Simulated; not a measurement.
Write the native input for the program that does the following.

| Item | Value |
| --- | --- |
| Task | projected density of states |
| Functional | HSE06 |
| Potentials or basis | built-in PAW |
| Cutoff | 420 eV (not typed: the program's choice for these potentials) |
| k mesh | 4 × 4 × 4 |
| Occupations | fermi-dirac, width 0.05 eV |
| Spin | no spin polarisation |

The system is CSO.

```
CELL_PARAMETERS angstrom
3.29399 1.90179 2.02352
-3.29399 1.90179 2.02352
0.00000 -3.80357 2.02352
ATOMIC_POSITIONS crystal
S 0.54100 0.54100 0.54100
O 0.99149 0.99149 0.99149
C 0.79770 0.79770 0.79770
```

The cell comes from a database or a generator and needn't be the stable form of this composition.

These files were run (other wordings do the same):

input.yaml

```yaml
crystal:
  lattice:
    - [3.2939890256, 1.9017854506, 2.0235195782]
    - [-3.2939890256, 1.9017854506, 2.0235195782]
    - [0.0, -3.8035709013, 2.0235195782]
  atoms:
    - { symbol: S, position: [0.541004, 0.541004, 0.541004] }
    - { symbol: O, position: [0.991493, 0.991493, 0.991493] }
    - { symbol: C, position: [0.797703, 0.797703, 0.797703] }
hamiltonian:
  xc: hse06
  pseudopotentials: { kind: paw }
kpoints:
  mp_grid: { grid: [4, 4, 4] }
scf:
  occupations: { method: fermi_dirac, width: 0.05 }
  n_extra_bands: 7
output:
  forces: true
  stress: true
  eigenvalues: true
  dos: { projected: true, de: 0.05 }
```

Potentials or basis: built-in PAW.

Launch:

```console
$ dft run input.yaml --threads 2 --pin off --max-ram 5632MiB --backend cpu --events-out ev --progress --plain --runs-dir out
```

Results of the run:

* Pressure: -2.0 GPa
* Largest force: 2.307 eV/Å
* Band gap on the k mesh: 6.28 eV, indirect (least direct gap 6.42 eV)

Caveat: the PAW data sets come from PBE, with cores solved anew for the run's functional, which leaves a small shift of forces and pressure; forces of over 1 eV/Å show positions far from the minimum, so gaps and moduli don't describe the material at rest; the density of states is complete only up to the lowest level of the last band computed; the thresholds are loose for stress.

Wall time 19 s on 2 threads of Arm Neoverse V1, on a shared host, peak memory 0.98 GiB.
